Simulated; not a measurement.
# YS: frozen-core PAW against all-electron methods

```yaml
crystal:
  lattice:
    - [0.00000, 2.74365, 2.74365]
    - [2.74365, 0.00000, 2.74365]
    - [2.74365, 2.74365, 0.00000]
  atoms:
    - { symbol: Y, position: [0.50000, 0.50000, 0.50000] }
    - { symbol: S, position: [0.00000, 0.00000, 0.00000] }
```

Atom numbers follow the list: Y1, S2.

Conventional cell: a = 5.487 Å, b = 5.487 Å, c = 5.487 Å, α = 90.00°, β = 90.00°, γ = 90.00°. Around Y (atom 1) lie 6 S at 2.74 Å. S (atom 2) is surrounded by 6 Y at 2.74 Å.

The cell is COD entry 1539528, as deposited and not checked against the literature; nothing was relaxed.

Spin polarisation is left out, and whether a magnetic state lies lower isn't shown here.

All numbers are computed: DFT, PBE, PAW with the program's default frozen-core files, fully relativistic files with spin-orbit coupling; DFT, PBE, all-electron LAPW, Dirac equation with spin-orbit coupling.

For PAW: a Γ-centred 8×8×8 k mesh, Fermi–Dirac smearing of 0.01 eV, cutoff 420 eV, no spin polarisation. LAPW targets a basis error of 0.25 meV/atom. The runs share mesh, smearing and spin set-up. Plane-wave (PAW) pressures include the program's estimate of the Pulay term.

Stress and pressure are positive in compression.

Levels count from the Fermi level.

| quantity | PAW | LAPW |
| --- | --- | --- |
| pressure (GPa) | 2.36 | 2.37 |
| highest filled level at Γ (eV) | -0.156 | -0.156 |
| lowest empty level at Γ (eV) | 0.651 | 0.651 |
| highest filled level at L (eV) | -5.271 | -5.271 |
| lowest empty level at L (eV) | 2.022 | 2.022 |
| highest filled level at U (eV) | -0.592 | -0.592 |
| lowest empty level at U (eV) | 2.955 | 2.955 |

PAW's pressure differs from the LAPW value by about 0.01 GPa or less.

Time and hardware: of two timed runs behind this (inputs of 2 atoms), the shorter took 8.1 s of wall time and the longer 52 s, on one thread of Intel Xeon Platinum 8488C (Sapphire Rapids). Launch command: `dft run input.yaml --threads 1 --pin off --max-ram 2048MiB --backend cpu --events-out ev --progress --plain --runs-dir out`. The hosts were shared with other jobs. The program was a development build.
